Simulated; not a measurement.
**ScCoSi (Pnma): the equilibrium volume**

At what volume is ScCoSi (Pnma) free of pressure?

Computed with an electronic-structure code (DFT PBE, scalar-relativistic, plane waves, PAW, unless a step's input says otherwise).

1 further run of the same task is left out (it didn't finish). Runs told in other sessions of the task aren't counted.

## (1) The structure to begin with

It takes space group Pnma (No. 62, orthorhombic). The conventional cell has a = 6.467 Å, b = 3.964 Å, c = 6.833 Å, α = 90.00°, β = 90.00°, γ = 90.00°. Co (site symmetry m) has 4 Si at 2.30 to 2.46 Å in its first shell of neighbours. Sc (site symmetry m) has 6 Co at 2.74 to 3.16 Å and 6 Si at 2.77 to 3.07 Å in its first shell of neighbours. Si (site symmetry m) has 4 Co at 2.30 to 2.46 Å and 6 Sc at 2.77 to 3.07 Å in its first shell of neighbours.

Structure file:

```
Co Sc Si
1.0
     6.46722    0.00000    0.00000
     0.00000    3.96374    0.00000
     0.00000    0.00000    6.83289
Co Sc Si
4 4 4
Cartesian
  0.9856 0.9909 0.4442
  4.2193 0.9909 2.9723
  5.4816 2.9728 6.3887
  2.2480 2.9728 3.8606
  6.4190 0.9909 4.7348
  3.1854 0.9909 5.5145
  0.0482 2.9728 2.0980
  3.2818 2.9728 1.3184
  1.9367 0.9909 2.7106
  5.1703 0.9909 0.7059
  4.5305 2.9728 4.1223
  1.2969 2.9728 6.1270
```

## (2) At the starting volume (PBE, 4×4×4 mesh)

Input file input.yaml:

```yaml
crystal:
  lattice:
    - [6.4672230424, 0.0, 0.0]
    - [0.0, 3.9637354091, 0.0]
    - [0.0, 0.0, 6.8328857959]
  atoms:
    - { symbol: Co, position: [0.1524064266, 0.25, 0.0650031243] }
    - { symbol: Co, position: [0.6524064266, 0.25, 0.4349968757] }
    - { symbol: Co, position: [0.8475935734, 0.75, 0.9349968757] }
    - { symbol: Co, position: [0.3475935734, 0.75, 0.5650031243] }
    - { symbol: Sc, position: [0.9925462395, 0.25, 0.692950213] }
    - { symbol: Sc, position: [0.4925462395, 0.25, 0.807049787] }
    - { symbol: Sc, position: [0.0074537605, 0.75, 0.307049787] }
    - { symbol: Sc, position: [0.5074537605, 0.75, 0.192950213] }
    - { symbol: Si, position: [0.2994637878, 0.25, 0.3966945431] }
    - { symbol: Si, position: [0.7994637878, 0.25, 0.1033054569] }
    - { symbol: Si, position: [0.7005362122, 0.75, 0.6033054569] }
    - { symbol: Si, position: [0.2005362122, 0.75, 0.8966945431] }
basis:
  ecutwfc: 420
kpoints:
  mp_grid: { grid: [4, 4, 4] }
hamiltonian:
  xc: pbe
scf:
  occupations: { method: gaussian, width: 0.1 }
output:
  forces: true
  stress: true
  eigenvalues: true
```

On the command line:

```console
> dft run input.yaml --threads 8 --pin off --max-ram 14336MiB --backend cpu --events-out ev --progress --plain --runs-dir out
```

What it wrote, cut to the lines that bear on the results:

```text
Warning: RAYON_NUM_THREADS=8 ignored (pool sized by the plan → 8); use --threads N
[...]
Pseudopotentials: kind: paw
Pseudopotential: Co, paw, valence charge 17, recommended cutoff 420 eV (normal), Co.paw
Pseudopotential: Sc, paw, valence charge 11, recommended cutoff 420 eV (normal), Sc.paw
Pseudopotential: Si, paw, valence charge 4, recommended cutoff 420 eV (normal), Si.paw
Functional definition: PBE
[...]
Crystal: 12 atoms, lattice volume = 175.157 Å³
Basis set: ecut = 420 eV, 3427 PW (Γ), exchange–correlation on 90×54×96 points (8 copies of the dense FFT grid, shifted against one another)
Bands: 77, of which v1, the nominal top of the filled ones, is band 64 counted from 1 (63 counted from 0)
Symmetry: 8 space group operations
Space group: Pnma (ITA 62), of the structure as read, at distance tolerance 5.6e-5 Å
k-points: 27 of 64
[...]
SCF iter   1: F=—  HF=-31601.146924 eV  |F-HF|=—  |Δ(HF+E_count)|=         —  Δρ=4.45e-3  dr2=1.71e-2  ethr=1.77e-3  ⟨swp⟩=6.1  Hψ=7452  notcnv=0
[...]
SCF iter   7: F=-31601.147585 eV  HF=-31601.147585 eV  |F-HF|=1.92e-8  |Δ(HF+E_count)|=   7.97e-8  Δρ=5.48e-6  dr2=4.99e-8  ethr=7.81e-11  ⟨swp⟩=8.1  Hψ=9432  notcnv=0
[...]
SCF converged after 7 iterations
Free energy (F): -31601.147585 eV
[...]
E sigma→0 (E₀):  -31601.134780 eV
Entropy (-TS):   -0.025610 eV (-2.134 meV/atom)
Fermi energy:    13.260336 eV
[...]
--- Forces (eV/Å), atoms counted from 1 ---
  atom   1  Co     0.03611568    -0.00000000     0.04709811
  atom   2  Co     0.03611568     0.00000000    -0.04709811
  atom   3  Co    -0.03611568     0.00000000    -0.04709811
  atom   4  Co    -0.03611568     0.00000000     0.04709811
  atom   5  Sc    -0.01140020     0.00000000     0.02585595
  atom   6  Sc    -0.01140020     0.00000000    -0.02585595
  atom   7  Sc     0.01140020     0.00000000    -0.02585595
  atom   8  Sc     0.01140020     0.00000000     0.02585595
[...]
--- Stress (GPa, compression-positive) ---
       -0.172597       0.000000       0.000000
        0.000000       1.441028       0.000000
        0.000000       0.000000       0.933338
  P = ⅓ Tr σ = 0.7339 GPa (7.339 kbar)
--- Band table (eV; the first three rows and the last of 27) ---
[...]
```

Run time: 3.1 s. Hardware: 8 threads of Arm Neoverse V2, shared host; peak memory 1.1 GiB.

In short: volume 14.596 Å³/atom, pressure 0.73 GPa, metallic.

(Part 1 of 2 ends here.)
